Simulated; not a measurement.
AsI$_{3}$: consecutive steps of a trajectory

Level of theory: DFT PBEsol, scalar-relativistic, plane waves, PAW. Cutoff 420 eV, shifted (0.5, 0.0, 0.0 steps) 2×1×1 k-points, Fermi–Dirac smearing of 0.22 eV. The mesh is coarse. No spin polarisation.

16 atoms, starting at 1.10 times the perfect crystal's volume (space group R-3, the cell as given, not relaxed at this level); Langevin thermostat at 2600 K (friction 0.05 fs⁻¹), fixed cell; 27 steps of 3 fs. The run is short and not equilibrated.

Positions in Å, velocities in 0.01 Å/fs, forces in eV/Å; dE is the potential energy from the first frame shown.

```xyz
16
Lattice="7.4407 0.0000 0.0000 0.0000 4.2959 -7.3760 0.0000 8.5917 7.3760" Properties=species:S:1:pos:R:3:v100:R:3:forces:R:3 pbc="T T T" time_fs=27.00 dE_eV=0.0000 T_K=1983
As    0.1505    4.2338   -2.9287   -0.0361   -0.6750    0.8786   -0.9543   -0.2294   -0.2761
As    3.8096    6.3553    4.4593    0.4002    0.0054    0.2759   -0.2783    1.2462   -0.5875
As   -0.2425    8.6284    2.9333    0.0668   -0.6374   -0.7024    1.5294    0.0344    0.1956
As    3.6062    6.4700   -4.4955   -0.3792    0.5808   -0.3490    1.5051    0.1282    0.4371
I     1.3474    2.2436    1.9012    0.5278    0.5587    0.1129   -0.9067   -0.1494   -0.3716
I     4.9947    8.5897    1.7856   -0.4060   -0.0120    0.0602   -0.5010   -0.0854   -0.2494
I     1.2323    6.4827    1.9330   -0.0947   -0.5214    0.1267   -0.4934    0.7098    0.2585
I     4.9982    4.4216   -5.5470    0.2522   -0.0950    0.0009   -0.3282    0.4163    0.1176
I     4.8152    4.2607    1.6694   -0.4041   -0.1357   -0.3998   -0.3565   -0.3755    0.3701
I     1.1453   10.7481    1.7698   -0.5829    0.2178   -0.4913   -0.6161   -0.6306    0.3695
I     6.1131   10.7712   -1.7800    0.1279    0.2393   -0.2389    0.1502    0.0394    0.0029
I     2.3890    4.1145   -1.8026    0.0903   -0.4750    0.0196    0.5308    0.1214    0.1367
I     6.3168    6.3012   -1.8637   -0.2533    0.0367   -0.0589    0.1930   -0.1582   -0.0610
I     2.4906    8.5309    5.5748   -0.2264   -0.0440   -0.5376    0.3487   -0.6268   -0.3462
I     2.5439    8.7882   -1.8562   -0.6721   -0.0102    0.1771   -0.1721   -0.6673    0.4086
I     6.2934    2.2752   -1.6418    0.0493    1.0082    0.3016    0.3494    0.2269   -0.4048
16
Lattice="7.4407 0.0000 0.0000 0.0000 4.2959 -7.3760 0.0000 8.5917 7.3760" Properties=species:S:1:pos:R:3:v100:R:3:forces:R:3 pbc="T T T" time_fs=30.00 dE_eV=0.0434 T_K=1841
As    0.1425    4.2177   -2.8997   -0.4951   -0.3907    1.0530   -0.9442   -0.0704   -0.4415
As    3.8201    6.3593    4.4597    0.3011    0.2597   -0.2443   -0.4421    1.0769   -0.5096
As   -0.2419    8.6123    2.9166   -0.0243   -0.4368   -0.4118    1.4765    0.0723    0.1804
As    3.5933    6.4821   -4.5066   -0.4743    0.2211   -0.3855    1.8687    0.0561    0.6368
I     1.3668    2.2620    1.9048    0.7609    0.6679    0.1265   -1.3005   -0.1376   -0.5618
I     4.9827    8.5918    1.7817   -0.3932    0.1474   -0.3197   -0.4516   -0.0959   -0.2258
I     1.2272    6.4686    1.9413   -0.2474   -0.4231    0.4271   -0.4921    0.7008    0.2256
I     5.0037    4.4225   -5.5473    0.1145    0.1589   -0.0194   -0.3410    0.4267    0.1144
I     4.8018    4.2552    1.6561   -0.4901   -0.2259   -0.4878   -0.3125   -0.3077    0.3438
I     1.1313   10.7494    1.7581   -0.3497   -0.1361   -0.2868   -0.6075   -0.6598    0.3688
I     6.1202   10.7765   -1.7893    0.3448    0.1101   -0.3785    0.1689    0.0361    0.0262
I     2.3889    4.1003   -1.8054   -0.0910   -0.4686   -0.2026    0.6060    0.1110    0.1929
I     6.3131    6.3074   -1.8609    0.0098    0.3770    0.2448    0.2002   -0.1587   -0.0423
I     2.4833    8.5266    5.5666   -0.2633   -0.2452   -0.0086    0.3675   -0.6174   -0.3443
I     2.5243    8.7850   -1.8512   -0.6325   -0.1987    0.1595   -0.0445   -0.5037    0.3080
I     6.2942    2.2994   -1.6331    0.0053    0.5992    0.2752    0.2481    0.0713   -0.2717
16
Lattice="7.4407 0.0000 0.0000 0.0000 4.2959 -7.3760 0.0000 8.5917 7.3760" Properties=species:S:1:pos:R:3:v100:R:3:forces:R:3 pbc="T T T" time_fs=33.00 dE_eV=0.0996 T_K=2285
As    0.1306    4.2058   -2.8647   -0.2983   -0.3999    1.2779   -0.9285    0.1150   -0.6829
As    3.8264    6.3702    4.4514    0.1103    0.4608   -0.3077   -0.5788    0.8917   -0.3797
As   -0.2413    8.6022    2.9067    0.0573   -0.2351   -0.2539    1.3432    0.0915    0.1325
As    3.5799    6.4922   -4.5163   -0.4121    0.4502   -0.2574    2.2658   -0.0268    0.8443
I     1.3864    2.2787    1.9046    0.5419    0.4491   -0.1404   -1.7409   -0.1276   -0.7637
I     4.9662    8.5978    1.7709   -0.7049    0.2524   -0.3973   -0.3224   -0.1046   -0.1556
I     1.2201    6.4582    1.9534   -0.2243   -0.2658    0.3738   -0.4846    0.6905    0.1981
I     5.0077    4.4214   -5.5523    0.1499   -0.2329   -0.3161   -0.3569    0.4467    0.1214
I     4.7787    4.2513    1.6418   -1.0481   -0.0366   -0.4665   -0.2527   -0.2343    0.3196
I     1.1237   10.7417    1.7566   -0.1588   -0.3793    0.1888   -0.6013   -0.6748    0.3573
I     6.1285   10.7781   -1.8028    0.2108    0.0024   -0.5242    0.1457    0.0395    0.0178
I     2.3844    4.0894   -1.8112   -0.2116   -0.2635   -0.1864    0.7306    0.0985    0.2711
I     6.3178    6.3174   -1.8537    0.3039    0.2895    0.2357    0.1858   -0.1398   -0.0108
I     2.4690    8.5216    5.5653   -0.6860   -0.0885   -0.0781    0.3929   -0.6107   -0.3557
I     2.5104    8.7834   -1.8428   -0.2964    0.0911    0.3943    0.0893   -0.3288    0.1885
I     6.2941    2.3221   -1.6246   -0.0124    0.9148    0.2970    0.1128   -0.1258   -0.1021
16
Lattice="7.4407 0.0000 0.0000 0.0000 4.2959 -7.3760 0.0000 8.5917 7.3760" Properties=species:S:1:pos:R:3:v100:R:3:forces:R:3 pbc="T T T" time_fs=36.00 dE_eV=0.1631 T_K=1813
As    0.1261    4.1964   -2.8344   -0.0022   -0.2235    0.7337   -0.9206    0.3241   -0.9688
As    3.8369    6.3864    4.4432    0.5916    0.6186   -0.2357   -0.7040    0.7506   -0.2930
As   -0.2363    8.5988    2.9039    0.2716    0.0103    0.0686    1.1032    0.0885    0.0133
As    3.5708    6.5065   -4.5136   -0.1861    0.5037    0.4417    2.5321   -0.1165    0.9100
I     1.4004    2.2884    1.9025    0.3872    0.1990   -0.0045   -2.0106   -0.1279   -0.8786
I     4.9409    8.6013    1.7566   -0.9786   -0.0151   -0.5555   -0.0735   -0.1123   -0.0160
I     1.2154    6.4497    1.9674   -0.0901   -0.3000    0.5600   -0.4828    0.6974    0.1814
I     5.0144    4.4151   -5.5604    0.2956   -0.1874   -0.2200   -0.3950    0.5136    0.1661
I     4.7563    4.2527    1.6261   -0.4462    0.1316   -0.5795   -0.2113   -0.1943    0.3258
I     1.1214   10.7332    1.7625    0.0039   -0.1849    0.2041   -0.5974   -0.6880    0.3445
I     6.1386   10.7753   -1.8158    0.4630   -0.1908   -0.3450    0.1401    0.0487    0.0195
I     2.3805    4.0867   -1.8132   -0.0434    0.0851    0.0581    0.8856    0.0871    0.3600
I     6.3252    6.3261   -1.8543    0.1871    0.2894   -0.2749    0.1629   -0.1057    0.0263
I     2.4516    8.5183    5.5666   -0.4749   -0.1258    0.1704    0.4204   -0.5979   -0.3677
I     2.5031    8.7918   -1.8335   -0.1874    0.4741    0.2311    0.1882   -0.2114    0.0924
I     6.2939    2.3487   -1.6199   -0.0078    0.8542    0.0188   -0.0374   -0.3562    0.0848
16
Lattice="7.4407 0.0000 0.0000 0.0000 4.2959 -7.3760 0.0000 8.5917 7.3760" Properties=species:S:1:pos:R:3:v100:R:3:forces:R:3 pbc="T T T" time_fs=39.00 dE_eV=0.2198 T_K=2451
As    0.1261    4.1826   -2.8154    0.0030   -0.6905    0.5276   -0.8623    0.5702   -1.2512
As    3.8506    6.4051    4.4386    0.3168    0.6238   -0.0725   -0.7929    0.6547   -0.2432
As   -0.2347    8.6000    2.9026   -0.1677    0.0679   -0.1611    0.8833    0.0661   -0.1148
As    3.5705    6.5196   -4.4949    0.1631    0.3695    0.8025    2.5576   -0.1387    0.7810
I     1.4076    2.2948    1.9044    0.0960    0.2275    0.1301   -1.9965   -0.1414   -0.8573
I     4.9121    8.5978    1.7352   -0.9411   -0.2226   -0.8663    0.1755   -0.1167    0.1264
I     1.2153    6.4440    1.9827    0.0809   -0.0839    0.4621   -0.4902    0.7198    0.1734
I     5.0257    4.4102   -5.5645    0.4624   -0.1376   -0.0543   -0.4383    0.5858    0.2243
I     4.7405    4.2592    1.6040   -0.6042    0.3008   -0.8924   -0.2109   -0.2216    0.3896
I     1.1226   10.7274    1.7711    0.0758   -0.2017    0.3684   -0.6008   -0.7001    0.3338
I     6.1545   10.7723   -1.8277    0.5960   -0.0121   -0.4444    0.1295    0.0583    0.0218
I     2.3795    4.0901   -1.8121   -0.0261    0.1410    0.0141    1.0062    0.0784    0.4273
I     6.3369    6.3339   -1.8674    0.5973    0.2314   -0.5968    0.1394   -0.0773    0.0574
I     2.4402    8.5162    5.5738   -0.2839   -0.0195    0.3065    0.4457   -0.5800   -0.3764
I     2.5010    8.8062   -1.8262    0.0488    0.4862    0.2541    0.2554   -0.1463    0.0255
I     6.2906    2.3757   -1.6225   -0.2120    0.9480   -0.1888   -0.2007   -0.6113    0.2824
16
Lattice="7.4407 0.0000 0.0000 0.0000 4.2959 -7.3760 0.0000 8.5917 7.3760" Properties=species:S:1:pos:R:3:v100:R:3:forces:R:3 pbc="T T T" time_fs=42.00 dE_eV=0.3090 T_K=2525
As    0.1242    4.1595   -2.8034   -0.1283   -0.8423    0.2652   -0.7444    0.9189   -1.5877
As    3.8641    6.4214    4.4345    0.5834    0.4642   -0.2000   -0.8972    0.5917   -0.2197
As   -0.2470    8.6016    2.8936   -0.6498    0.0369   -0.4343    0.8186    0.0353   -0.1495
As    3.5710    6.5355   -4.4721   -0.1262    0.6886    0.7126    2.5181   -0.1624    0.6251
I     1.4108    2.2978    1.9122    0.1210   -0.0327    0.3961   -1.9318   -0.1598   -0.8069
I     4.8904    8.5887    1.7124   -0.5044   -0.3807   -0.6551    0.2729   -0.1135    0.1793
I     1.2139    6.4415    1.9945   -0.1702   -0.0810    0.3250   -0.4989    0.7339    0.1617
I     5.0379    4.4090   -5.5723    0.3496    0.0589   -0.4619   -0.4738    0.6480    0.2838
I     4.7201    4.2633    1.5800   -0.7565   -0.0269   -0.7083   -0.2024   -0.2381    0.4491
I     1.1231   10.7225    1.7852   -0.0375   -0.1245    0.5668   -0.6051   -0.6984    0.3080
I     6.1680   10.7719   -1.8448    0.3067   -0.0100   -0.6951    0.1493    0.0616    0.0467
I     2.3723    4.0979   -1.8091   -0.4503    0.3827    0.1837    1.1452    0.0668    0.4984
I     6.3575    6.3407   -1.8839    0.7712    0.2190   -0.5015    0.1084   -0.0544    0.0739
I     2.4325    8.5162    5.5792   -0.2317    0.0244    0.0557    0.4740   -0.5681   -0.3828
I     2.5003    8.8206   -1.8210   -0.0951    0.4713    0.0903    0.3032   -0.1075   -0.0233
I     6.2855    2.4056   -1.6275   -0.1340    1.0405   -0.1457   -0.4362   -0.9540    0.5440
16
Lattice="7.4407 0.0000 0.0000 0.0000 4.2959 -7.3760 0.0000 8.5917 7.3760" Properties=species:S:1:pos:R:3:v100:R:3:forces:R:3 pbc="T T T" time_fs=45.00 dE_eV=0.4403 T_K=2062
As    0.1243    4.1377   -2.7958    0.1349   -0.6047    0.2371   -0.6518    1.2781   -1.9591
As    3.8732    6.4430    4.4312    0.0231    0.9753   -0.0236   -1.0057    0.5118   -0.2029
As   -0.2691    8.6007    2.8787   -0.8247   -0.0972   -0.5585    0.8694    0.0218   -0.1193
As    3.5672    6.5621   -4.4536   -0.1273    1.0826    0.5195    2.5240   -0.2209    0.5370
I     1.4123    2.2944    1.9201   -0.0248   -0.1929    0.1302   -1.9316   -0.1793   -0.7903
I     4.8756    8.5784    1.6934   -0.4827   -0.3045   -0.6095    0.2581   -0.1076    0.1650
I     1.2123    6.4391    2.0031    0.0625   -0.0761    0.2472   -0.5100    0.7387    0.1454
I     5.0515    4.4091   -5.5822    0.5554   -0.0515   -0.1986   -0.5010    0.7052    0.3383
I     4.7004    4.2649    1.5603   -0.5600    0.1338   -0.6013   -0.1808   -0.2153    0.4686
I     1.1242   10.7206    1.7999    0.1076   -0.0006    0.4182   -0.6153   -0.7006    0.2813
I     6.1756   10.7698   -1.8623    0.1993   -0.1308   -0.4715    0.1847    0.0652    0.0803
I     2.3579    4.1064   -1.8029   -0.5048    0.1795    0.2317    1.3446    0.0555    0.5994
I     6.3779    6.3438   -1.8987    0.5930   -0.0089   -0.4892    0.0752   -0.0234    0.0853
I     2.4256    8.5140    5.5834   -0.2270   -0.1721    0.2189    0.4980   -0.5428   -0.3780
I     2.4973    8.8337   -1.8194   -0.1008    0.4049    0.0177    0.3470   -0.0683   -0.0729
I     6.2834    2.4328   -1.6332   -0.0093    0.7691   -0.2271   -0.7048   -1.3181    0.8218
```

Q: What is the next frame? The thermostat's random kicks make it one of many possible.

A:
```xyz
16
Lattice="7.4407 0.0000 0.0000 0.0000 4.2959 -7.3760 0.0000 8.5917 7.3760" Properties=species:S:1:pos:R:3:v100:R:3:forces:R:3 pbc="T T T" time_fs=48.00 dE_eV=0.5784 T_K=1528
As    0.1341    4.1259   -2.7938    0.5208   -0.1796   -0.1123   -0.6630    1.5580   -2.3036
As    3.8729    6.4679    4.4375   -0.0495    0.6800    0.4435   -1.0596    0.4192   -0.2115
As   -0.2869    8.6013    2.8656   -0.3587    0.1399   -0.3162    0.9097    0.0102   -0.0960
As    3.5649    6.5866   -4.4407   -0.0257    0.5500    0.3388    2.5631   -0.2532    0.4988
I     1.4181    2.2913    1.9235    0.4130   -0.0099    0.0955   -1.9773   -0.2016   -0.7981
I     4.8629    8.5716    1.6801   -0.3651   -0.1530   -0.2792    0.2434   -0.1034    0.1514
I     1.2140    6.4387    2.0082    0.0517    0.0440    0.0906   -0.5209    0.7445    0.1350
I     5.0654    4.4068   -5.5836    0.3699   -0.1042    0.1054   -0.5181    0.7445    0.3674
I     4.6817    4.2705    1.5435   -0.6811    0.2426   -0.5225   -0.1562   -0.2005    0.4781
I     1.1229   10.7203    1.8080   -0.1914   -0.0204    0.1178   -0.6209   -0.7028    0.2623
I     6.1809   10.7667   -1.8760    0.1511   -0.0761   -0.4404    0.1978    0.0726    0.1027
I     2.3452    4.1119   -1.7976   -0.3402    0.1858    0.1278    1.6064    0.0461    0.7326
I     6.3985    6.3447   -1.9100    0.7801    0.0709   -0.2618    0.0493    0.0165    0.0932
I     2.4164    8.5130    5.5860   -0.3845    0.1077   -0.0449    0.5065   -0.5028   -0.3493
I     2.4925    8.8411   -1.8181   -0.2207    0.0848    0.0690    0.3778   -0.0295   -0.1076
I     6.2862    2.4590   -1.6418    0.1974    0.9739   -0.3475   -0.9379   -1.6178    1.0446
```

Wall time of the runs with 16 atoms in the input: PBEsol single point, 4.3 s; PBEsol dynamics run, 97 s. They ran on 4 threads (processor not recorded). Launch command: `dft run input.yaml --threads 4 --pin off --max-ram 5120MiB --backend cpu --events-out ev --progress --plain --runs-dir out`. The times give a sense of scale, and aren't a controlled comparison. The program was a development build.
